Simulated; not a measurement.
ZnSnP2 (P-4m2) from a database of computed structures, relaxed with r2SCAN. It is tetragonal, P-4m2 (No. 115); a = 4.005 Å, c = 5.630 Å in the conventional setting, 22.58 Å³ an atom. Zn is surrounded by 4 P at 2.38 Å; Sn is surrounded by 4 P at 2.52 Å; P is surrounded by 2 Zn at 2.38 Å and 2 Sn at 2.52 Å.

The axes x, y and z are those of this cell:
```xyz
4
Lattice="4.0052 0.0000 0.0000 0.0000 4.0052 0.0000 0.0000 0.0000 5.6300" Properties=species:S:1:pos:R:3 pbc="T T T"
Zn    0.0000    0.0000    0.0000
Sn    2.0026    2.0026    2.8150
P     0.0000    2.0026    1.2776
P     2.0026    0.0000    4.3524
```

Unstrained: The PBE gap is indirect, 0.562 eV (Γ to R), below the direct gap of 0.569 eV at Γ. Least and direct gap differ so little that the kind isn't settled. A second conduction valley, at Γ, lies only 7 meV higher, so their order isn't settled. The r2SCAN gap is indirect, 0.859 eV (Γ to R), below the direct gap of 0.926 eV at Γ. With HSE06 the valence top lies at Γ and the conduction bottom at R, 1.313 eV higher; the smallest vertical gap, at Γ, is 1.372 eV. Meshes: PBE 6×6×4, r2SCAN 6×6×4, HSE06 4×4×4. Strains are changes of length per length. After each strain the atoms were relaxed again with r2SCAN within the symmetry that the strain leaves, so tilts or polar shifts that break it weren't tested; points keep the names that they have in the unstrained zone. No spin polarisation and no zero-point or thermal motion.

**Question.** Apply isotropic -5.13 % on every length. How far does the gap move, against the unstrained cell?

**Answer.** PBE: the gap goes from 0.562 to 0.803 eV (+0.241 eV); the edges move from Γ → R to Γ → M; with r2SCAN the top three valence levels at Γ, grouped 2+1 from the top over 86 meV, become 2+1 over 22 meV. r2SCAN: the gap goes from 0.859 to 1.038 eV (+0.179 eV); the edges move from Γ → R to Γ → M. HSE06: the gap goes from 1.313 to 1.491 eV (+0.178 eV); the edges move from Γ → R to Γ → M. The r2SCAN energy rises by 149.4 meV an atom.

**Question.** Estimate what uniaxial +4.23 % along x, other directions held does to the gap.

**Answer.** PBE: the gap goes from 0.562 to 0.140 eV (-0.422 eV); so small a gap is at the limit of these settings; with r2SCAN the top three valence levels at Γ, grouped 2+1 from the top over 86 meV, become 1+1+1 over 251 meV. r2SCAN: the gap goes from 0.859 to 0.398 eV (-0.461 eV). HSE06: the gap goes from 1.313 to 0.843 eV (-0.470 eV). The r2SCAN energy rises by 16.9 meV an atom.

**Question.** For epitaxial -0.59 % in the xy plane, how far does the free direction move, and what happens to the gap?

**Answer.** The normal strain at zero normal stress is +0.57 %, 0.97 of the in-plane strain with the sign turned. PBE: the gap goes from 0.562 to 0.573 eV (+0.011 eV); with r2SCAN the top three valence levels at Γ, grouped 2+1 from the top over 86 meV, become 2+1 over 138 meV. r2SCAN: the gap goes from 0.859 to 0.872 eV (+0.013 eV). HSE06: the gap goes from 1.313 to 1.327 eV (+0.014 eV).

**Question.** Apply isotropic +5.19 % on every length. How far does the gap move, against the unstrained cell?

**Answer.** PBE: gap 0.56 before, 0 after (eV); it has closed; with r2SCAN the top three valence levels at Γ, grouped 2+1 from the top over 86 meV, become 2+1 over 130 meV. r2SCAN: the gap goes from 0.859 to 0.231 eV (-0.628 eV); it turns from indirect (Γ → R) to direct (Γ). HSE06: the gap goes from 1.313 to 0.633 eV (-0.680 eV); it turns from indirect (Γ → R) to direct (Γ). The r2SCAN energy rises by 106.8 meV an atom.

No spin-orbit coupling is included; it can move band edges with weight on the heavy atoms by tenths of an eV.

The meshes of the hybrids are coarse, so their gaps aren't converged to the digits shown.

The splittings at Γ are without spin-orbit coupling, which regroups them where it is of like size or larger.

Wall-clock times with 4 atoms in the input: PBE single point (5 runs), 1.4 to 2.4 s each; r2SCAN single point (5 runs), 3.4 to 5.2 s each; HSE06 single point (5 runs), 31 to 46 s each. They ran on 4 threads of Intel Xeon Platinum 8488C (Sapphire Rapids). Launch command: `dft run input.yaml --threads 4 --pin off --max-ram 5529MiB --backend cpu --events-out ev --progress --plain --runs-dir out`. Each time covers all that its run computed. The hosts were shared, so the times are rough. The program was a development build.
